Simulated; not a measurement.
Relax this structure to zero stress and force, keeping its symmetry:

```
CELL_PARAMETERS angstrom
3.62320 2.09185 2.96582
-3.62320 2.09185 2.96582
0.00000 -4.18371 2.96582
ATOMIC_POSITIONS crystal
Nb 0.99886 0.50092 0.25629
Nb 0.50092 0.25629 0.99886
Nb 0.25629 0.99886 0.50092
Si 0.50009 0.50009 0.50009
Sn 0.99902 0.99902 0.99902
Mo 0.99937 0.50052 0.74492
Mo 0.50052 0.74492 0.99937
Mo 0.74492 0.99937 0.50052
```

Method: DFT PBE, scalar-relativistic, plane waves, PAW.

Cutoff 420 eV; k points 6×6×6 on the computed 8-atom cell (Γ-centred); Gaussian smearing, width 0.10 eV; no spin polarisation.

What does it relax to?

The volume drops by 0.16 Å³/atom to 16.70 Å³/atom, and the energy falls by 1.0 meV/atom. Final structure:
```
CELL_PARAMETERS angstrom
3.61276 2.08583 2.95445
-3.61276 2.08583 2.95445
0.00000 -4.17166 2.95445
ATOMIC_POSITIONS crystal
Nb 0.99858 0.50078 0.25663
Nb 0.50078 0.25663 0.99858
Nb 0.25663 0.99858 0.50078
Si 0.49998 0.49998 0.49998
Sn 0.99918 0.99918 0.99918
Mo 0.99875 0.50067 0.74543
Mo 0.50067 0.74543 0.99875
Mo 0.74543 0.99875 0.50067
```

Cost: 1 run of about 9 core-minutes, on AMD EPYC (Zen 3) (shared hosts).